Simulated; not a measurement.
This script for relaxations under a series of pressures of NbC, space group Fm-3m with the DFT code, driven from Python holds a mistake.

Script `compress_nbc.py`:
```python
"""Volume and enthalpy of NbC against pressure."""

import dft as az
import numpy as np
import pandas as pd

MESH = (13, 13, 13)
WIDTH_EV = 0.05
XC = "PBEsol"

def edges_and_angles(cell):
    cell = np.asarray(cell)
    a, b, c = np.linalg.norm(cell, axis=1)
    cosines = cell[1] @ cell[2] / (b * c), cell[0] @ cell[2] / (a * c), cell[0] @ cell[1] / (a * b)
    return (a, b, c, *np.degrees(np.arccos(cosines)))


def main() -> None:
    lattice = az.Lattice.of(
        (0.0, 2.23455, 2.23455),
        (2.23455, 0.0, 2.23455),
        (2.23455, 2.23455, 0.0),
    )
    sites = [
        ("Nb", (0.0, 0.0, 0.0)),
        ("C", (0.5, 0.5, 0.5)),
    ]
    system = az.Crystal(lattice=lattice)
    for symbol, position in sites:
        system = system.atom(symbol, position)

    calc = (
        system.calculation()
        .basis(16 * az.Ha)
        .kpoints(mesh=MESH)
        .occupations(az.OccupationsMethod.GAUSSIAN, width=WIDTH_EV)
        .functional(XC)
    )

    # H = F + PV, with 1 GPa A^3 = 1/160.21766 eV
    rows = []
    for pressure in [0, 5, 10, 20]:
        res = calc.relax(cell=True, pressure=pressure, max_steps=30).run(threads=1, pin="off")
        cell = res.lattice.cell_ang
        n_atoms = len(res.lattice.sites)
        volume = abs(np.linalg.det(cell)) / n_atoms
        enthalpy = res.report["etot"] / n_atoms + pressure * volume / 160.21766
        rows.append((pressure, volume, enthalpy, *edges_and_angles(cell)))
        print(f"{pressure} GPa done: {volume:.4f} A^3/atom")

    table = pd.DataFrame(rows, columns=["P_GPa", "V_A3_atom", "H_eV_atom", "a", "b", "c", "alpha", "beta", "gamma"])
    print(table.round(4).to_string(index=False))
    p, v = np.array([row[0] for row in rows], float), np.array([row[1] for row in rows])
    print("mean bulk modulus between rows (GPa):", np.round(-np.diff(p) / np.diff(np.log(v)), 1))


if __name__ == "__main__":
    main()
```

Running `python compress_nbc.py` prints:
```text
Traceback (most recent call last):
  File "compress_nbc.py", line 58, in <module>
    main()
    ~~~~^^
  File "compress_nbc.py", line 47, in main
    enthalpy = res.report["etot"] / n_atoms + pressure * volume / 160.21766
               ~~~~~~~~~~^^^^^^^^
KeyError: 'etot'
```

Find the fault and give the corrected script.

The fault: the report has no such key (the free energy stands under free_energy_ev). The correction:

```diff
--- before
+++ after
@@ -46,3 +46,3 @@
         volume = abs(np.linalg.det(cell)) / n_atoms
-        enthalpy = res.report["etot"] / n_atoms + pressure * volume / 160.21766
+        enthalpy = res.report["free_energy_ev"] / n_atoms + pressure * volume / 160.21766
         rows.append((pressure, volume, enthalpy, *edges_and_angles(cell)))
```

With that change:

```console
$ python compress_nbc.py
0 GPa done: 11.0125 A^3/atom
5 GPa done: 10.8484 A^3/atom
10 GPa done: 10.6941 A^3/atom
20 GPa done: 10.4174 A^3/atom
 P_GPa  V_A3_atom  H_eV_atom      a      b      c  alpha  beta  gamma
     0    11.0125 -2371.6948 3.1464 3.1464 3.1464   60.0  60.0   60.0
     5    10.8484 -2371.3538 3.1307 3.1307 3.1307   60.0  60.0   60.0
    10    10.6941 -2371.0177 3.1158 3.1158 3.1158   60.0  60.0   60.0
    20    10.4174 -2370.3590 3.0886 3.0886 3.0886   60.0  60.0   60.0
mean bulk modulus between rows (GPa): [333.  349.  381.5]
```

Reading the output:
- Total energies depend on the potentials; only differences at equal settings carry meaning.
- At a fixed pressure a relaxation lowers the enthalpy F + PV, while F alone can rise.
- Edges and angles are those of the cell as typed, here a primitive one, not of the conventional cell.
- The structure is a deposited one; some such entries were measured under pressure or heat, so a shift against it needn't be the functional's error alone.
- Symmetry holds the cell in this phase, whether or not it is the stable one at each pressure.
- Finished in 41 s on 1 thread of Arm Neoverse V1, on a shared host, peak memory 0.44 GiB.
